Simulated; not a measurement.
# Clamped-ion strain scan in AlCo

Level of theory: DFT PBE, scalar-relativistic, plane waves, PAW. Cutoff 420 eV, Γ-centred 22×22×22 k-points, Gaussian smearing of 0.15 eV. No spin polarisation. A magnetic state may lie lower. Energies are free energies at this smearing, counted from the undisturbed cell; pressure is positive in compression.

The starting cell (relaxed at this level; it needn't be the usual structure):

```
Al Co
1.0
     2.85190    0.00000    0.00000
     0.00000    2.85190    0.00000
     0.00000    0.00000    2.85190
Al Co
1 1
Cartesian
  0.0000 0.0000 0.0000
  1.4260 1.4260 1.4260
```

The cell is strained by ε times the Voigt pattern (1, 0, 0, 0, 0, 0) (xx, yy, zz, yz, xz, xy; engineering shear) with fractional coordinates fixed. The cell is metallic on the mesh throughout.

| ε | ΔE (meV/atom) |
| --- | --- |
| -0.1000 | 145.9 |
| -0.0750 | 75.9 |
| -0.0500 | 31.2 |
| -0.0250 | 7.2 |
| 0.0000 | 0.0 |
| 0.0250 | 5.8 |
| 0.0500 | 21.3 |
| 0.0750 | 44.7 |
| 0.0875 | 58.9 |
| 0.1000 | 74.6 |

Task: Predict the pressure (GPa) at each point.

Result:
```tsv
ε	pressure (GPa)
-0.1000	25.7
-0.0750	17.6
-0.0500	10.7
-0.0250	4.9
0.0000	0.0
0.0250	-4.1
0.0500	-7.6
0.0750	-10.6
0.0875	-11.9
0.1000	-13.1
```

Cost: 10 runs of about 2.7 core-minutes in all, on Arm Neoverse V1 (shared hosts).